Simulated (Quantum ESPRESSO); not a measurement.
TlBr:

```xyz
2
Lattice="3.9800 0.0000 0.0000 0.0000 3.9800 0.0000 0.0000 0.0000 3.9800" Properties=species:S:1:pos:R:3 pbc="T T T"
Tl    0.0000    0.0000    0.0000
Br    1.9900    1.9900    1.9900
```

- Program: Quantum ESPRESSO 7.5
- Task: relaxation of cell and atoms
- Functional: PBEsol
- Dispersion: D3
- Potentials or basis: PseudoDojo 0.4.1 SR PBE standard
- Cutoff: 844 eV
- Density cutoff: 3374 eV
- k mesh: 7 × 7 × 7
- Occupations: fermi-dirac, width 0.05 eV
- Spin: no spin polarisation

At the start: pressure -1.2 GPa; volume 31.52 Å³/atom.

How do energy, volume and symmetry change on relaxing?

Over 4 steps the energy falls by 7.3 meV/atom and the volume is 29.84 Å³/atom (-5.3 %); space group Pm-3m (No. 221, to 0.05 Å).

The path:
```tsv
step	energy change (eV)	largest force (eV/Å)	pressure (GPa)	volume (Å³)
1	0.0000	0.0000	-1.22	63.04
2	-0.0024	0.0000	-1.15	62.72
3	-0.0120	0.0000	0.63	58.18
4	-0.0146	0.0000	-0.07	59.68
```

Final structure:
```cif
data_structure
_symmetry_space_group_name_H-M 'P 1'
_symmetry_Int_Tables_number 1
_cell_length_a 3.9079
_cell_length_b 3.9079
_cell_length_c 3.9079
_cell_angle_alpha 90.000
_cell_angle_beta 90.000
_cell_angle_gamma 90.000
_cell_volume 59.68
loop_
_atom_site_label
_atom_site_type_symbol
_atom_site_fract_x
_atom_site_fract_y
_atom_site_fract_z
_atom_site_occupancy
Tl1 Tl 0.00000 0.00000 0.00000 1
Br1 Br 0.50000 0.50000 0.50000 1
```

Caveat: the potentials were made for another functional, which shifts forces and pressure.

The PBEsol+D3 cell relaxation behind this (2 atoms in its input) took 40 s (wall time) on one thread of AMD EPYC 7B13 (Zen 3). The host was shared with other jobs, which can slow a run.
